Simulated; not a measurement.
# CaBe2Ge2 (database structure): how the settings move a single-point run

Question: which choices in the input matter for CaBe2Ge2 (database structure)?

Method: reference: DFT PBE, plane waves, PAW, scalar-relativistic, no spin polarisation.

1 further run of the same task is left out (for a known fault of the program).

## Step 1: The starting structure

The structure is tetragonal, space group P4/nmm (No. 129). The conventional cell has a = 4.011 Å, b = 4.011 Å, c = 9.899 Å, α = 90.00°, β = 90.00°, γ = 90.00°. Around Ge (site symmetry 4mm) lie 5 Be at 2.39 to 2.57 Å. Ca (site symmetry 4mm) is surrounded by 8 Ge at 3.06 to 3.19 Å and 8 Be at 3.17 to 3.18 Å. Be (site symmetry 4mm) has 5 Ge at 2.27 to 2.57 Å as nearest neighbours. Around Ge (site symmetry -4m2) lie 4 Be at 2.27 Å. Be (site symmetry -4m2) is surrounded by 4 Ge at 2.39 Å.

Structure file:

```cif
data_structure
_symmetry_space_group_name_H-M 'P4/nmm:1'
_symmetry_Int_Tables_number 129
_cell_length_a 4.0114
_cell_length_b 4.0114
_cell_length_c 9.8989
_cell_angle_alpha 90.000
_cell_angle_beta 90.000
_cell_angle_gamma 90.000
_cell_volume 159.29
loop_
_atom_site_label
_atom_site_type_symbol
_atom_site_symmetry_multiplicity
_atom_site_Wyckoff_symbol
_atom_site_fract_x
_atom_site_fract_y
_atom_site_fract_z
_atom_site_occupancy
Ge1 Ge 2 c 0.50000 0.00000 0.36800 1
Ca1 Ca 2 c 0.50000 0.00000 0.74900 1
Be1 Be 2 c 0.50000 0.00000 0.10800 1
Ge2 Ge 2 a 0.00000 0.00000 0.00000 1
Be2 Be 2 b 0.00000 0.00000 0.50000 1
```

## Step 2: Baseline

input.yaml reads:

```yaml
crystal:
  lattice:
    - [4.011447, 0.0, 0.0]
    - [0.0, 4.011447, 0.0]
    - [0.0, 0.0, 9.898895]
  atoms:
    - { symbol: Ge, position: [0.25, 0.25, 0.368] }
    - { symbol: Ge, position: [0.75, 0.75, 0.632] }
    - { symbol: Ca, position: [0.25, 0.25, 0.749] }
    - { symbol: Ca, position: [0.75, 0.75, 0.251] }
    - { symbol: Be, position: [0.25, 0.25, 0.108] }
    - { symbol: Be, position: [0.75, 0.75, 0.892] }
    - { symbol: Ge, position: [0.75, 0.25, 0.0] }
    - { symbol: Ge, position: [0.25, 0.75, 0.0] }
    - { symbol: Be, position: [0.75, 0.25, 0.5] }
    - { symbol: Be, position: [0.25, 0.75, 0.5] }
  symmetry: { tolerance: 0.0003 }
kpoints:
  mp_grid: { grid: [5, 5, 2], shift: [0, 0, 0] }
magnetization:
  spin_polarized: false
scf:
  occupations: { method: fermi_dirac }
hamiltonian:
  pseudopotentials: { kind: paw }
  xc: pbe
basis:
  ecutwfc: 420
output:
  forces: true
  stress: true
  eigenvalues: true
```

Command:

```console
dft run input.yaml --threads 1 --pin off --max-ram 2560MiB --backend cpu --events-out ev --progress --plain --runs-dir out
```

The log of the run, cut to the lines that bear on the results:

```text
Warning: RAYON_NUM_THREADS=1 ignored (pool sized by the plan → 1); use --threads N
[...]
Pseudopotentials: kind: paw
Pseudopotential: Ge, paw, valence charge 14, recommended cutoff 420 eV (normal), Ge.paw
Pseudopotential: Ca, paw, valence charge 10, recommended cutoff 420 eV (normal), Ca.paw
Pseudopotential: Be, paw, valence charge 2, recommended cutoff 420 eV (normal), Be.paw
Functional definition: PBE
[...]
Crystal: 10 atoms, lattice volume = 159.290 Å³
Basis set: ecut = 420 eV, 3097 PW (Γ), exchange–correlation on 54×54×144 points (8 copies of the dense FFT grid, shifted against one another)
Bands: 52, of which v1, the nominal top of the filled ones, is band 42 counted from 1 (41 counted from 0)
Symmetry: 16 space group operations
Space group: P4/nmm (ITA 129), of the structure as read, at distance tolerance 1.6e-3 Å
k-points: 12 of 50
[...]
SCF iter   1: F=—  HF=-21186.764358 eV  |F-HF|=—  |Δ(HF+E_count)|=         —  Δρ=1.37e-3  dr2=8.19e-3  ethr=1.77e-3  ⟨swp⟩=11.4  Hψ=2933  notcnv=0
[...]
SCF iter   7: F=-21186.764503 eV  HF=-21186.764503 eV  |F-HF|=8.59e-9  |Δ(HF+E_count)|=   1.59e-7  Δρ=3.45e-6  dr2=2.76e-8  ethr=1.19e-10  ⟨swp⟩=5.8  Hψ=2406  notcnv=0
[...]
SCF converged after 7 iterations
Free energy (F): -21186.764503 eV
[...]
E sigma→0 (E₀):  -21186.729110 eV
Entropy (-TS):   -0.070785 eV (-7.078 meV/atom)
Fermi energy:    9.589456 eV
[...]
--- Forces (eV/Å), atoms counted from 1 ---
  atom   1  Ge     0.00000000     0.00000000    -0.37778478
  atom   2  Ge     0.00000000     0.00000000     0.37778478
  atom   3  Ca    -0.00000000     0.00000000    -0.06550828
  atom   4  Ca    -0.00000000     0.00000000     0.06550828
  atom   5  Be    -0.00000000     0.00000000     1.98854230
  atom   6  Be    -0.00000000     0.00000000    -1.98854230
  atom   7  Ge     0.00000000     0.00000000    -0.00000000
  atom   8  Ge     0.00000000     0.00000000    -0.00000000
[...]
--- Stress (GPa, compression-positive) ---
        3.188168       0.000000       0.000000
        0.000000       3.188168       0.000000
        0.000000       0.000000       0.687599
  P = ⅓ Tr σ = 2.3546 GPa (23.546 kbar)
--- Band table (eV; the first three rows and the last of 12) ---
[...]
```

Wall time 8.7 s (1 thread of AMD EPYC 7R43 (Zen 3), shared host); peak memory 0.44 GiB.

## Step 3: Variant: scf.algorithm direct_min

Changes to input.yaml since step 2:

```diff
@@ -23,2 +23,3 @@
   occupations: { method: fermi_dirac }
+  algorithm: direct_min
 hamiltonian:
```

Command:

```console
dft run input.yaml --threads 1 --pin off --max-ram 2560MiB --backend cpu --events-out ev --progress --plain --runs-dir out
```

The log of the run, cut to the lines that bear on the results:

```text
Warning: RAYON_NUM_THREADS=1 ignored (pool sized by the plan → 1); use --threads N
[...]
[... 5 set-up lines as earlier in the session ...]
[...]
Crystal: 10 atoms, lattice volume = 159.290 Å³
Basis set: ecut = 420 eV, 3097 PW (Γ), exchange–correlation on 54×54×144 points (8 copies of the dense FFT grid, shifted against one another)
Bands: 52, of which v1, the nominal top of the filled ones, is band 42 counted from 1 (41 counted from 0)
[... 2 set-up lines as earlier in the session ...]
k-points: 12 of 50
[...]
Free energy (F): -21186.764503 eV
[...]
E sigma→0 (E₀):  -21186.729110 eV
Entropy (-TS):   -0.070785 eV (-7.079 meV/atom)
Fermi energy:    9.589420 eV
[...]
--- Forces (eV/Å), atoms counted from 1 ---
  atom   1  Ge     0.00000000     0.00000000    -0.37773101
  atom   2  Ge     0.00000000     0.00000000     0.37773101
  atom   3  Ca     0.00000000     0.00000000    -0.06538356
  atom   4  Ca     0.00000000     0.00000000     0.06538356
  atom   5  Be     0.00000000     0.00000000     1.98852918
  atom   6  Be     0.00000000     0.00000000    -1.98852918
  atom   7  Ge     0.00000000     0.00000000     0.00000000
  atom   8  Ge     0.00000000     0.00000000    -0.00000000
[...]
--- Stress (GPa, compression-positive) ---
        3.188246       0.000000       0.000000
        0.000000       3.188246       0.000000
        0.000000       0.000000       0.687653
  P = ⅓ Tr σ = 2.3547 GPa (23.547 kbar)
--- Band table (eV; the first three rows and the last of 12) ---
[...]
```

Run time: 34 s. Hardware: 1 thread of AMD EPYC 7R43 (Zen 3), shared host; peak memory 0.61 GiB.

Same state: the changed solver leaves the energy within 0.5 meV/atom. Cost: 5 SCF cycles against 7, 34 s against 8.7 s.

## Step 4: Changing settings: mp_grid.shift [0.5, 0.5, 0.5]

Changes to input.yaml since step 2:

```diff
@@ -18,3 +18,3 @@
 kpoints:
-  mp_grid: { grid: [5, 5, 2], shift: [0, 0, 0] }
+  mp_grid: { grid: [5, 5, 2], shift: [0.5, 0.5, 0.5] }
 magnetization:
```

Command:

```console
dft run input.yaml --threads 1 --pin off --max-ram 2560MiB --backend cpu --events-out ev --progress --plain --runs-dir out
```

The log of the run, cut to the lines that bear on the results:

```text
Warning: RAYON_NUM_THREADS=1 ignored (pool sized by the plan → 1); use --threads N
[...]
[... 5 set-up lines as earlier in the session ...]
[...]
Crystal: 10 atoms, lattice volume = 159.290 Å³
Basis set: ecut = 420 eV, 3097 PW (Γ), exchange–correlation on 54×54×144 points (8 copies of the dense FFT grid, shifted against one another)
Bands: 52, of which v1, the nominal top of the filled ones, is band 42 counted from 1 (41 counted from 0)
[... 2 set-up lines as earlier in the session ...]
k-points: 6 of 50
[...]
SCF converged after 7 iterations
Free energy (F): -21186.727524 eV
[...]
E sigma→0 (E₀):  -21186.688887 eV
Entropy (-TS):   -0.077274 eV (-7.727 meV/atom)
Fermi energy:    9.474572 eV
[...]
--- Forces (eV/Å), atoms counted from 1 ---
  atom   1  Ge     0.00000000     0.00000000    -0.49592250
  atom   2  Ge     0.00000000     0.00000000     0.49592250
  atom   3  Ca     0.00000000     0.00000000    -0.01611917
  atom   4  Ca    -0.00000000     0.00000000     0.01611917
  atom   5  Be     0.00000000     0.00000000     1.97823012
  atom   6  Be     0.00000000     0.00000000    -1.97823012
  atom   7  Ge     0.00000000     0.00000000     0.00000000
  atom   8  Ge     0.00000000     0.00000000     0.00000000
[...]
--- Stress (GPa, compression-positive) ---
        3.734902       0.000000       0.000000
        0.000000       3.734902       0.000000
        0.000000       0.000000       0.207205
  P = ⅓ Tr σ = 2.5590 GPa (25.590 kbar)
--- Band table (eV; the first three rows and the last of 6) ---
[...]
```

Wall time 5.9 s (1 thread of AMD EPYC 7R43 (Zen 3), shared host); peak memory 0.45 GiB.

Changing the k-point mesh moves the energy by +3.7 meV/atom. Sampling errors of the energy have no fixed sign. Cost: 5.9 s against 8.7 s.

## Step 5: Variant: preconditioner local_kerker

Changes to input.yaml since step 2:

```diff
@@ -23,2 +23,3 @@
   occupations: { method: fermi_dirac }
+  mixing: { preconditioner: local_kerker }
 hamiltonian:
```

Command:

```console
dft run input.yaml --threads 1 --pin off --max-ram 2560MiB --backend cpu --events-out ev --progress --plain --runs-dir out
```

The log of the run, cut to the lines that bear on the results:

```text
Warning: RAYON_NUM_THREADS=1 ignored (pool sized by the plan → 1); use --threads N
[...]
[... 5 set-up lines as earlier in the session ...]
[...]
Crystal: 10 atoms, lattice volume = 159.290 Å³
Basis set: ecut = 420 eV, 3097 PW (Γ), exchange–correlation on 54×54×144 points (8 copies of the dense FFT grid, shifted against one another)
Bands: 52, of which v1, the nominal top of the filled ones, is band 42 counted from 1 (41 counted from 0)
[... 2 set-up lines as earlier in the session ...]
k-points: 12 of 50
[...]
SCF converged after 6 iterations
Free energy (F): -21186.764503 eV
[...]
E sigma→0 (E₀):  -21186.729110 eV
Entropy (-TS):   -0.070785 eV (-7.079 meV/atom)
Fermi energy:    9.589436 eV
[...]
--- Forces (eV/Å), atoms counted from 1 ---
  atom   1  Ge     0.00000000     0.00000000    -0.37777430
  atom   2  Ge     0.00000000     0.00000000     0.37777430
  atom   3  Ca     0.00000000     0.00000000    -0.06540473
  atom   4  Ca     0.00000000     0.00000000     0.06540473
  atom   5  Be     0.00000000     0.00000000     1.98855084
  atom   6  Be     0.00000000     0.00000000    -1.98855084
  atom   7  Ge     0.00000000     0.00000000    -0.00000000
  atom   8  Ge     0.00000000     0.00000000    -0.00000000
[...]
--- Stress (GPa, compression-positive) ---
        3.188146       0.000000       0.000000
        0.000000       3.188146       0.000000
        0.000000       0.000000       0.687807
  P = ⅓ Tr σ = 2.3547 GPa (23.547 kbar)
--- Band table (eV; the first three rows and the last of 12) ---
[...]
```

Run time: 10 s. Hardware: 1 thread of AMD EPYC 7R43 (Zen 3), shared host; peak memory 0.46 GiB.

The changed mixing doesn't alter the result here (within 0.5 meV/atom). Cost: 6 SCF cycles against 7.

## Step 6: Comparison

| run | ending | energy change | pressure (GPa) | gap (eV) | force (eV/Å) | cycles | time |
| --- | --- | --- | --- | --- | --- | --- | --- |
| reference | converged | 0 | 2.4 | 0.00 | 1.99 | 7 | 8.7 s |
| 1: scf.algorithm direct_min | converged | 0.0 meV/atom | 2.4 | 0.00 | 1.99 | 5 | 34 s |
| 2: mp_grid.shift [0.5, 0.5, 0.5] | converged | +3.7 meV/atom | 2.6 | 0.00 | 1.98 | 7 | 5.9 s |
| 3: preconditioner local_kerker | converged | 0.0 meV/atom | 2.4 | 0.00 | 1.99 | 6 | 10 s |

Residual by cycle in the longest SCF loop of each run; runs are numbered as in the table. The quantity is the density residual dr2, in eV.

| cycle | reference | run 1 | run 2 | run 3 |
| --- | --- | --- | --- | --- |
| 1 | 0.00819 | 0.00734 | 0.00426 | 0.00819 |
| 2 | 0.00343 | 0.00134 | 0.00113 | 0.00337 |
| 3 | 3.7e-4 | 2.7e-5 | 9.8e-4 | 5.8e-4 |
| 4 | 1.0e-4 | 1.7e-6 | 1.9e-5 | 1.9e-5 |
| 5 | 1.4e-5 | 3.0e-8 | 1.5e-6 | 2.8e-6 |
| 6 | 8.5e-7 | - | 1.7e-7 | 5.9e-8 |
| 7 | 2.8e-8 | - | 1.4e-8 | - |

What this shows: Of the converged runs whose energies compare with the reference's, «mp_grid.shift [0.5, 0.5, 0.5]» moves the energy most (+3.7 meV/atom). The pressure spans 2.4 to 2.6 GPa over the reference and the converged variants. Of the variants the dearest is «scf.algorithm direct_min» (34 s), the cheapest «mp_grid.shift [0.5, 0.5, 0.5]» (5.9 s), on a shared host.

The reference has limits of its own: its mesh is coarse for a cell with so small a gap or none; the cell is far from equilibrium (forces up to 2.0 eV/Å), so its values aren't those of the relaxed material.
